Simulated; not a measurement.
## Relaxing Nb₅Ga₃

Computed with DFT PBE, scalar-relativistic, plane waves, PAW. Cutoff 420 eV, Γ-centred k mesh, Gaussian smearing, no spin polarisation in the final step.

This is the end of a relaxation of cell and atoms.

```xyz
16
Lattice="7.7762 0.0000 0.0000 -3.8881 6.7344 0.0000 0.0000 0.0000 5.2854" Properties=species:S:1:pos:R:3 pbc="T T T"
Nb    0.0000    4.4896    2.6427
Nb    3.8881    2.2448    2.6427
Nb    3.8881    2.2448    0.0000
Nb    0.0000    4.4896    0.0000
Nb    5.8456    0.0000    1.3213
Nb   -2.9228    5.0625    1.3213
Nb    0.9653    1.6719    1.3213
Nb    1.9306    0.0000    3.9640
Nb   -0.9653    1.6719    3.9640
Nb    2.9228    5.0625    3.9640
Ga    3.0540    0.0000    1.3213
Ga   -1.5270    2.6449    1.3213
Ga    2.3611    4.0895    1.3213
Ga    4.7222    0.0000    3.9640
Ga   -2.3611    4.0895    3.9640
Ga    1.5270    2.6449    3.9640
```

Formation energies are uncorrected and refer to the elements' standard structures at the same level.

(1) What space group does it have?

(2) What is its formation energy per atom?

(3) Is it a metal?

Answers

(1) P6_3/mcm (No. 193). Conventional cell: a = 7.776 Å, c = 5.285 Å. Around Nb on Wyckoff site d (4 atoms of the primitive cell) lie 2 Nb at 2.64 Å, 6 Ga at 2.74 Å and 6 Nb at 3.26 Å; Nb on Wyckoff site g (6 atoms of the primitive cell) is coordinated by 5 Ga at 2.68–2.87 Å and 10 Nb at 3.26–3.34 Å; around Ga lie 9 Nb at 2.68–2.87 Å and 2 Ga at 3.13 Å.

(2) -0.25 eV/atom.

(3) Yes, bands cross the Fermi level on the 6×6×8 mesh.

The final run used a 6×6×8 mesh on its 16-atom cell and 0.10 eV smearing. The k mesh leaves about 4 meV/atom of noise in metals.

Cost: 2 runs of about 12 core-minutes in all, on Intel Xeon Platinum 8259CL (Skylake/Cascade Lake) (shared hosts).